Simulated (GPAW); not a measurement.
# CdH2O2 (P3m1) in GPAW: single point with PBE

Aim: the single point of CdH2O2 with PBE.

Program: GPAW 26.7.0. These are calculated values, not measurements. Logs are shortened: lines on timing, memory, paths and dates and some standing lists are left out, and cuts for length are marked. The log counts tension as positive stress, the text compression.

### Step 1. Starting point

Symmetry: P3m1, No. 156, trigonal system. Conventional cell: a = 3.840 Å, b = 3.840 Å, c = 4.441 Å, α = 90.00°, β = 90.00°, γ = 120.00°. Around Cd (site symmetry 3m) lie 3 H at 2.22 Å and 6 O at 2.39 to 2.43 Å. O (site symmetry 3m) is surrounded by 1 H at 0.98 Å. O (site symmetry 3m) has 1 H at 0.99 Å as nearest neighbours. H (site symmetry 3m) has 1 O at 0.98 Å as nearest neighbours. Around H (site symmetry 3m) lie 1 O at 0.99 Å.

The cell comes from a database or a generator and needn't be the stable form of this composition.

### Step 2. Single point, PBE

File run.py:

```python
from ase.io import read
from gpaw import PW
from gpaw.dft import DFT

atoms = read('CdH2O2.cif')

dft = DFT(atoms,
          mode=PW(800),
          xc='PBE',
          kpts={'size': (8, 8, 6), 'gamma': True},
          occupations={'name': 'fermi-dirac', 'width': 0.05},
          nbands=26,
          convergence={'density': 1e-05, 'energy': 1e-05},
          maxiter=150,
          txt='gpaw.txt')
print(f'Energy: {dft.calculate_energy():.6f} eV')
print('Forces (eV/A):')
print(dft.calculate_forces().round(4))
print('Stress (eV/A^3):', dft.calculate_stress().round(6))
dft.write_gpw_file('gs.gpw')
```

File CdH2O2.cif:

```cif
data_CdH2O2
_cell_length_a 3.83982166
_cell_length_b 3.83982166
_cell_length_c 4.44139300
_cell_angle_alpha 90.00000000
_cell_angle_beta 90.00000000
_cell_angle_gamma 120.00000000
_space_group_name_H-M_alt 'P1'
_space_group_name_Hall 'P 1'
_space_group_IT_number 1
loop_
_space_group_symop_operation_xyz
'x,y,z'
loop_
_atom_site_label
_atom_site_type_symbol
_atom_site_symmetry_multiplicity
_atom_site_Wyckoff_symbol
_atom_site_fract_x
_atom_site_fract_y
_atom_site_fract_z
_atom_site_occupancy
Cd1 Cd 1 a 0.3333333333 0.6666666667 0.9873000000 1
O1 O 1 a 0.6666666667 0.3333333333 0.2118940000 1
O2 O 1 a 0.0000000000 0.0000000000 0.7861940000 1
H1 H 1 a 0.6666666667 0.3333333333 0.4318850000 1
H2 H 1 a 0.0000000000 0.0000000000 0.0080770000 1
```

Potentials or basis: GPAW PAW data sets (gpaw-data 1.2.1), pw.

On the command line:

```sh
> OMP_NUM_THREADS=1 python run.py
```

gpaw.txt:

```text
Diagonalizing LCAO Hamiltonian
Converting LCAO to pw mode

         Cd

       O
             H

             O
       H

Atoms  # Å, Bohr magnetons
|   | symbol |         x |        y |        z |    initial magnetic moments |
|---|--------|-----------|----------|----------|-----------------------------|
| 0 |     Cd | -0.000000 | 2.216922 | 4.384987 | ( 0.0000,  0.0000,  0.0000) |
| 1 |      O |  1.919911 | 1.108461 | 0.941105 | ( 0.0000,  0.0000,  0.0000) |
| 2 |      O |  0.000000 | 0.000000 | 3.491797 | ( 0.0000,  0.0000,  0.0000) |
| 3 |      H |  1.919911 | 1.108461 | 1.918171 | ( 0.0000,  0.0000,  0.0000) |
| 4 |      H |  0.000000 | 0.000000 | 0.035873 | ( 0.0000,  0.0000,  0.0000) |

Unit cell  # Å
| periodic |         x |        y |        z |  lengths |     angles |
|----------|-----------|----------|----------|----------|------------|
|      yes |  3.839822 | 0.000000 | 0.000000 | 3.839822 |  90.000000 |
|      yes | -1.919911 | 3.325383 | 0.000000 | 3.839822 |  90.000000 |
|      yes |  0.000000 | 0.000000 | 4.441393 | 4.441393 | 120.000000 |

Number of symmetries: 6
Symmetry operations  # r_c * U_cc + t_c -> r_c
|   | kind |            matrix            |
|---|------|------------------------------|
| 0 |  σ   |  1, 1, 0,  0,-1, 0,  0, 0, 1 |
| 1 |  E   |  1, 0, 0,  0, 1, 0,  0, 0, 1 |
| 2 |  C3  |  0, 1, 0, -1,-1, 0,  0, 0, 1 |
| 3 |  σ   |  0,-1, 0, -1, 0, 0,  0, 0, 1 |
| 4 |  σ   | -1, 0, 0,  1, 1, 0,  0, 0, 1 |
| 5 |  C3  | -1,-1, 0,  1, 0, 0,  0, 0, 1 |

BZ-sampling:
  Number of BZ points: 384
  Number of IBZ points: 50

  Monkhorst-Pack size: [8, 8, 6]
  Monkhorst-Pack shift: [0.0625, 0.0625, 0.08333333333333333]

K-points  # in reciprocal-cell coordinates
|     |                                coordinates |     weight |
|-----|--------------------------------------------|------------|
|   0 | (  0.00000000,   0.00000000,   0.00000000) | 0.00260417 |
|   1 | (  0.00000000,   0.00000000,   0.16666667) | 0.00520833 |
|   2 | (  0.00000000,   0.00000000,   0.33333333) | 0.00520833 |
|   3 | (  0.00000000,   0.00000000,   0.50000000) | 0.00260417 |
|   4 | (  0.12500000,   0.00000000,  -0.33333333) | 0.01562500 |
|   5 | (  0.12500000,   0.00000000,  -0.16666667) | 0.01562500 |
|   6 | (  0.12500000,   0.00000000,   0.00000000) | 0.01562500 |
|   7 | (  0.12500000,   0.00000000,   0.16666667) | 0.01562500 |
|   8 | (  0.12500000,   0.00000000,   0.33333333) | 0.01562500 |
|   9 | (  0.12500000,   0.00000000,   0.50000000) | 0.01562500 |
| ... |                                            |            |
|  49 | (  0.50000000,   0.50000000,   0.50000000) | 0.00781250 |

Plane wave coefficients: 2943
Cutoff: 800.0 eV

Spin-components: 1 (collinear spins)
Bands:           26
Projectors:      22
Spin-degeneracy: 2
Datatype:        complex128

Parallelization:
  kpt:    1
  domain: 1
  band:   1

Density:
  Valence electrons: 26.0
  Components: 1
  Grid points: [27 27 30]
  Charge: 0.0  # |e|

Potential:
  Grid points: [27 27 30]

species:
  Cd:
    name:    Cadmium
    Z:       48.0
    valence: 12
    core:    36
    charge:  0.0  # [|e|]
    compensation charges:
      type: gauss
      rc: 0.38  # [Å]
      lmax: 2
    cutoffs:
      filter: 2.12  # [Å]
      core: 2.62  # [Å]
    projectors
    | kind |    occ | energy [eV] | rcut [Å] |
    |------|--------|-------------|----------|
    |   5s |  2.000 |      -5.655 |    1.191 |
    |   5p |  0.000 |      -1.186 |    1.228 |
    |   4d | 10.000 |     -11.739 |    1.164 |
    |    s |        |      21.556 |    1.191 |
    |    p |        |      26.026 |    1.228 |
    |    d |        |      15.473 |    1.164 |

    Using partial waves for Cd as LCAO basis

  O:
    name:    Oxygen
    Z:       8.0
    valence: 6
    core:    2
    charge:  0.0  # [|e|]
    compensation charges:
      type: gauss
      rc: 0.21  # [Å]
      lmax: 2
    cutoffs:
      filter: 1.17  # [Å]
      core: 0.83  # [Å]
    projectors
    | kind |    occ | energy [eV] | rcut [Å] |
    |------|--------|-------------|----------|
    |   2s |  2.000 |     -23.961 |    0.688 |
    |   2p |  4.000 |      -9.029 |    0.598 |
    |    s |        |       3.251 |    0.688 |
    |    p |        |      18.182 |    0.598 |
    |    d |        |       0.000 |    0.619 |

    Using partial waves for O as LCAO basis

  H:
    name:    Hydrogen
    Z:       1.0
    valence: 1
    core:    0
    charge:  0.0  # [|e|]
    compensation charges:
      type: gauss
      rc: 0.15  # [Å]
      lmax: 2
    cutoffs:
      filter: 0.85  # [Å]
      core: 0.53  # [Å]
    projectors
    | kind |    occ | energy [eV] | rcut [Å] |
    |------|--------|-------------|----------|
    |   1s |  1.000 |      -6.494 |    0.476 |
    |    s |        |      20.717 |    0.476 |
    |    p |        |       0.000 |    0.476 |

    Using partial waves for H as LCAO basis

Reference energy: -156279.803263  # eV

eigensolver:
  PPCG
  Converge bands: occupied
  niter=2

density mixing:
  MSR1-Mixer
  Pratt-step length: 0.05
  Maximum mixing coefficient: 0.75
  Old densities: 10
  SVD Regularization: 0.005
  Good broyden scale: 1.0
  Trust region scale: 1.0
  Backstep threshold: 4.0
  History deletion threshold: 6.0
  Fourier metric: weight=20.0, sigma=0.015

occupation numbers:
  Fermi-Dirac:
    width: 0.0500  # eV

poisson solver:
  ecut: 6400.0  # eV

xc functional:
  name: PBE with 2 nearest neighbor stencil

convergence criteria:
- Maximum integral of absolute [dens]ity change: 1e-05 electrons / valence electron
- Maximum [total energy] change in last 3 cyles: 1e-05 eV / valence electron
- Maximum integral of absolute [eigenst]ate change: 4e-08 eV^2 / valence electron
maximum number of iterations: 150

SCF iterations
|iter     | |      energy | eigst |  dens |
|---------|-|-------------|-------|-------|
|iter:   1| |  -26.004734 | +0.06 |       |
|iter:   2| |  -24.995886 | -1.83 | -0.84 |
|iter:   3| |  -22.420032 | -0.80 | -0.89 |
|iter:   4| |  -22.392258 | -2.96 | -1.43 |
|iter:   5| |  -22.388988 | -3.31 | -1.71 |
|iter:   6| |  -22.388081 | -4.10 | -2.53 |
|iter:   7| |  -22.388074 | -5.35 | -2.79 |
|iter:   8| |  -22.388097c| -6.06 | -3.24 |
|iter:   9| |  -22.388097c| -7.48c| -4.05 |
|iter:  10| |  -22.388097c| -7.60c| -4.67 |
|iter:  11| |  -22.388097c| -8.18c| -5.13c|
SCF steps: 11
Energy contributions relative to reference atoms: (reference = -156279.803263)

Energy contributions:
  Kinetic:          38.908437
  Coulomb:         -38.366512
  Zero:              0.459926
  External:          0.000000
  Xc:              -23.389948
  Entropy:          -0.000000
  Spinorbit:         0.000000
  ----------------------------
  Free energy:     -22.388097
  Extrapolated:    -22.388097

Forces  # eV/Ang
|        x |       y |        z |
|----------|---------|----------|
| -0.00000 | 0.00000 | -0.05249 |  # Cd   0
|  0.00000 | 0.00000 | -0.16175 |  # O    1
| -0.00000 | 0.00000 |  0.30216 |  # O    2
|  0.00000 | 0.00000 | -0.06104 |  # H    3
| -0.00000 | 0.00000 | -0.02691 |  # H    4

Stress tensor  # eV/Ang^3
|         x |         y |         z |
|-----------|-----------|-----------|
|  0.010713 | -0.000000 |  0.000000 |
| -0.000000 |  0.010713 | -0.000000 |
|  0.000000 | -0.000000 |  0.003774 |

Writing to gs.gpw (mode='')

  __  _  _
 | _ |_)|_||  |
 |__||  | ||/\| - 26.7.0

Input parameters:
  mode=PW(ecut=800.0),
  convergence={'density': 1e-05, 'energy': 1e-05},
  kpts=MonkhorstPack(size=(8, 8, 6), gamma=True),
  maxiter=150,
  nbands=26,
  occupations=Occupations(name='fermi-dirac', width=0.05),
  xc=XC(name='PBE')
# Writing to gs.gpw (mode='')
```

stdout:

```text
Energy: -22.388097 eV
Forces (eV/A):
[[-0.      0.     -0.0525]
 [ 0.      0.     -0.1617]
 [-0.      0.      0.3022]
 [ 0.      0.     -0.061 ]
 [-0.      0.     -0.0269]]
Stress (eV/A^3): [ 0.010713  0.010713  0.003774 -0.        0.       -0.      ]
```

Wall time 80 s (1 thread of Arm Neoverse V1, shared host); peak memory 0.26 GiB.

What came out:

```
Free energy            : -22.3881 eV
Pressure               : -1.3 GPa
Largest force          : 0.302 eV/Å
Band gap on the k mesh : 1.25 eV, indirect (least direct gap 1.77 eV)
```

Forces in eV/Å, atoms in the order of the input:
```
Cd   0.000  0.000 -0.052
O    0.000  0.000 -0.162
O    0.000  0.000  0.302
H    0.000  0.000 -0.061
H    0.000  0.000 -0.027
```

Stress tensor (GPa, compression positive):
```
-1.72  0.00  0.00
 0.00 -1.72  0.00
 0.00  0.00 -0.60
```

A k mesh can miss the band edges.
